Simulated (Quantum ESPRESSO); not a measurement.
Sb2Au under changes of volume

One of the cells (24.573 Å³/atom); the others are scaled copies at fixed shape and fractional positions:

```
CELL_PARAMETERS angstrom
0.00000 3.32800 3.32800
3.32800 0.00000 3.32800
3.32800 3.32800 0.00000
ATOMIC_POSITIONS crystal
Au 0.00000 0.00000 0.00000
Sb 0.75000 0.75000 0.75000
Sb 0.25000 0.25000 0.25000
```

* Program: Quantum ESPRESSO 7.5
* Functional: PBE
* Potentials or basis: SSSP 1.3 efficiency PBE
* Cutoff: 816 eV
* Density cutoff: 5987 eV
* k mesh: 7 × 7 × 7
* Occupations: fermi-dirac, width 0.05 eV
* Spin: no spin polarisation

| volume (Å³/atom) | energy over the lowest point (meV/atom) | pressure (GPa) |
| --- | --- | --- |
| 23.099 | 177.21 | 17.4 |
| 23.590 | ? | ? |
| 24.082 | 88.46 | 11.6 |
| 24.573 | 56.42 | 9.2 |
| 25.064 | 31.47 | 7.0 |
| 25.556 | 12.88 | 5.1 |
| 26.047 | 0.00 | 3.3 |

Q: What does the run at 23.590 Å³/atom give?

A: Energy over the lowest point 128.42 meV/atom; pressure 14.4 GPa.

Worked out: A Birch-Murnaghan fit of order 3 (a polynomial in V^(-2/3)) to the other rows has no minimum within the range. It gives 128.46 meV/atom at 23.590 Å³/atom, against the run's 128.42, and -dE/dV = 14.4 GPa, against 14.4.

Energies are extrapolated to zero smearing.

Timing: 7 timed runs behind this (PBE single point; inputs of 3 atoms) took 65 to 70 s of wall time each (median 68 s), on one thread of Arm Neoverse V1. Launch command: `OMP_NUM_THREADS=1 pw.x -in pw.in > pw.out`. The hosts were shared with other jobs, which can slow a run.
